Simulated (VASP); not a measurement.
Te2Pd (Merenskyite):

```
Te Pd
1.0
     4.03650    0.00000    0.00000
    -2.01825    3.49571    0.00000
     0.00000    0.00000    5.12620
Te Pd
2 1
Direct
  0.33333 0.66667 0.25000
  0.66667 0.33333 0.75000
  0.00000 0.00000 0.00000
```

* Program: VASP 6.6.1
* Task: relaxation of cell and atoms
* Functional: PBE
* Potentials or basis: VASP PAW PBE potentials, release 64 (Te, Pd)
* Cutoff: 300 eV
* k mesh: 6 × 6 × 4
* Occupations: methfessel-paxton, width 0.1 eV
* Spin: no spin polarisation

At the start: pressure 6.6 GPa; volume 24.11 Å³/atom.

Task: Where does the relaxation end?

Result: Over 10 steps the energy falls by 40.8 meV/atom and the volume is 25.31 Å³/atom (+5.0 %); space group P-3m1 (No. 164, to 0.05 Å).

The path:
| step | energy change (eV) | largest force (eV/Å) | pressure (GPa) | volume (Å³) |
| --- | --- | --- | --- | --- |
| 1 | 0.0000 | 0.9753 | 6.58 | 72.33 |
| 2 | 0.0169 | 0.4229 | -5.68 | 83.20 |
| 3 | -0.1133 | 0.1971 | -0.37 | 77.22 |
| 4 | -0.1134 | 0.2099 | -0.28 | 77.12 |
| 5 | -0.1178 | 0.1540 | -0.16 | 76.82 |
| 6 | -0.1218 | 0.0290 | 0.03 | 76.14 |
| 7 | -0.1222 | 0.0015 | -0.12 | 76.18 |
| 8 | -0.1222 | 0.0147 | -0.21 | 76.21 |
| 9 | -0.1224 | 0.0107 | -0.11 | 76.05 |
| 10 | -0.1224 | 0.0081 | -0.06 | 75.92 |

Final structure:
```xyz
3
Lattice="4.1023 0.0000 0.0000 -2.0512 3.5527 0.0000 0.0000 0.0000 5.2091" Properties=species:S:1:pos:R:3 pbc="T T T"
Te    0.0000    2.3685    1.3619
Te    2.0512    1.1842    3.8472
Pd    0.0000    0.0000    0.0000
```

Caveat: the cutoff is under 1.25 times the usual one of these potentials, so pressure, stress and relaxed cells hold a basis-set (Pulay) error.

The PBE cell relaxation behind this (3 atoms in its input) needed 49 s of wall time on one MPI rank of Intel Xeon Platinum 8488C (Sapphire Rapids). Launch command: `mpirun -np 1 vasp_std > vasp.out`. The host was shared with other jobs, which can slow a run.
